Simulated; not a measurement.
Input and command of a calculation (plane waves; scalar-relativistic PAW potentials unless the input names others):

```yaml
crystal:
  lattice:
    - [3.8451201674, 0.0, 0.0]
    - [-1.9225600837, 3.3299717456, 0.0]
    - [0.0, 0.0, 6.3046931924]
  atoms:
    - { symbol: Zn, position: [0.6666666667, 0.3333333333, 0.5002750912] }
    - { symbol: Zn, position: [0.3333333333, 0.6666666667, 0.0002750912] }
    - { symbol: S, position: [0.6666666667, 0.3333333333, 0.8747249088] }
    - { symbol: S, position: [0.3333333333, 0.6666666667, 0.3747249088] }
basis:
  ecutwfc: 420
kpoints:
  mp_grid: { grid: [9, 9, 4] }
hamiltonian:
  xc: pbe
scf:
  occupations: { method: gaussian, width: 0.02 }
  max_iter: many
output:
  forces: true
  eigenvalues: true
  stress: true
```

```bash
dft run input.yaml --threads 1 --pin off --max-ram 2560MiB --backend cpu --events-out ev --progress --plain --runs-dir out
```

Question: What will the program do with this input?

Answer: The program refuses it, because of a value of the wrong type (scf.max_iter: not typed → "many"). Without that key it is accepted.

Abridged log:
```
Error: YAML parse error: error: line 19 column 13: invalid u64
  --> <input>:19:13
   |
17 | scf:
18 |   occupations: { method: gaussian, width: 0.02 }
19 |   max_iter: many
   |             ^ invalid u64
20 | output:
21 |   forces: true
   |
```